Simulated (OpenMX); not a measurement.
YSb:

```
Sb Y
1.0
     0.00000    3.09500    3.09500
     3.09500    0.00000    3.09500
     3.09500    3.09500    0.00000
Sb Y
1 1
Direct
  0.00000 0.00000 0.00000
  0.50000 0.50000 0.50000
```

- Program: OpenMX 3.8.5
- Task: single point
- Functional: PBE
- Potentials or basis: OpenMX 2013 PBE set, Sb7.0-s3p2d2, Y8.0-s3p2d2, grid cutoff 350 Ry
- k mesh: 9 × 9 × 9
- Occupations: fermi-dirac, width 0.05 eV
- Spin: no spin polarisation

On this cell: pressure 1.2 GPa; largest force zero by symmetry; band gap on the k mesh none (metal or under the smearing width).

The same run follows on a disturbed copy (atoms moved at random, drawn with an rms of 0.05 Å):

```
CELL_PARAMETERS angstrom
0.00000 3.09500 3.09500
3.09500 0.00000 3.09500
3.09500 3.09500 0.00000
ATOMIC_POSITIONS crystal
Sb 0.99456 0.00094 0.99519
Y 0.50423 0.49907 0.50558
```

**Question.** What does the disturbed cell give?

**Answer.** The energy (extrapolated to zero smearing) moves by +6.7 meV/atom; pressure 1.2 GPa; largest force 0.380 eV/Å; band gap on the k mesh none (metal or under the smearing width).

Forces in eV/Å, atoms in the order of the input:
```
Sb   0.138  0.330  0.128
Y   -0.134 -0.328 -0.122
```

Caveats: the real-space grid is coarse for these elements, which adds noise of up to some 20 meV/atom to energies and shifts forces, pressures and volumes; the basis of atomic orbitals isn't converged, which shifts pressures, moduli and gaps.

Time and hardware: of two timed runs behind this (PBE single point; inputs of 2 atoms), the shorter took 2.5 min of wall time and the longer 3.2 min, on one thread of Intel Xeon Platinum 8375C (Ice Lake). Launch command: `openmx YSb.dat -nt 1 > YSb.std`. The hosts were shared with other jobs.
